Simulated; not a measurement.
**AlAs under strain: Quadrupolar parameters**

The cell is an entry of the Crystallography Open Database (COD), relaxed with PBE at fixed cell and then changed (z compressed by 3 %, ions relaxed).

```xyz
2
Lattice="0.0000 2.8304 2.7455 2.8304 0.0000 2.7455 2.8304 2.8304 0.0000" Properties=species:S:1:pos:R:3 pbc="T T T"
Al    0.0000    0.0000    0.0000
As    1.4152    1.4152    1.3727
```

Atom numbers follow the list; atoms alike are taken as one site, whose name carries the number of the first.

All values are calculated (DFT, PBE, plane waves and PAW, scalar-relativistic, 420 eV cutoff, Γ-centred 13×13×13 k-points, Fermi–Dirac smearing 0.02 eV), not measured.

C_Q = eQV_zz/h, which is 24.18 MHz for Q = 1 b and V_zz = 10²¹ V/m²; η = (V_xx − V_yy)/V_zz. ν_Q = 3|C_Q|/[2I(2I − 1)].

27Al: I = 5/2, Q = 146.6 mb; 75As: I = 3/2, Q = 311.0 mb. Q values from Pyykkö, Mol. Phys. 116, 1328 (2018).

(1) Give the quadrupolar parameters of the distinct sites.

Answers

(1) 

| site | atoms (order as listed) | first shell | C_Q (MHz) | η | ν_Q (MHz) |
| --- | --- | --- | --- | --- | --- |
| Al | 1 | 4 As at 2.43 Å | 0.878 | 0.00 | 0.132 |
| As | 2 | 4 Al at 2.43 Å | -5.80 | 0.00 | 2.90 |

An axis of threefold or higher order runs through Al and As, so V_zz lies along it and η is zero.

At this changed cell the PBE pressure is 5 GPa.

The relaxation (1 step) took 7.5 s of wall time (7.5 s of CPU time) and 0.5 GiB at its peak, on 1 thread of Intel Xeon 6975P-C (Granite Rapids) (x86_64; 16 cores open to the job, memory cap 3.0 GiB, no GPU), a shared host with a load of 0.6 a core.
